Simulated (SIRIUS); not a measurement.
LiBr:

```xyz
2
Lattice="0.0000 2.7506 2.7506 2.7506 0.0000 2.7506 2.7506 2.7506 0.0000" Properties=species:S:1:pos:R:3 pbc="T T T"
Br    2.7506    2.7506    2.7506
Li    0.0000    0.0000    0.0000
```

```yaml
Program: SIRIUS 7.10.0
Task: single point
Functional: PBE
Potentials_or_basis: PseudoDojo 0.4.1 PBE standard (scalar relativistic)
Cutoff: 1030 eV
Density_cutoff: 4119 eV
k_mesh: 8 × 8 × 8
Occupations: fermi-dirac, width 0.05 eV
Spin: no spin polarisation
```

On this cell: pressure 0.1 GPa; largest force zero by symmetry; band gap on the k mesh 4.94 eV.

The same run follows on a disturbed copy (atoms moved at random, drawn with an rms of 0.05 Å):

```xyz
2
Lattice="0.0000 2.7506 2.7506 2.7506 0.0000 2.7506 2.7506 2.7506 0.0000" Properties=species:S:1:pos:R:3 pbc="T T T"
Br    2.8055    2.7223    2.7286
Li   -0.0218    0.0482    0.0323
```

Task: What changes?

Result: The energy moves by +1.8 meV/atom; pressure 0.2 GPa; largest force 0.061 eV/Å; band gap on the k mesh 4.93 eV.

Forces in eV/Å, atoms in the order of the input:
```
Br  -0.039  0.039  0.026
Li   0.039 -0.039 -0.026
```

Stress tensor (GPa, compression positive):
```
0.27 0.00 0.00
0.00 0.27 0.00
0.00 0.00 0.19
```

A k mesh can miss the band edges.

Of two timed runs behind this (PBE single point; inputs of 2 atoms), the shorter took 22 s of wall time and the longer 2.9 min, on one thread of Arm Neoverse V2. The hosts were shared with other jobs, which can slow a run.
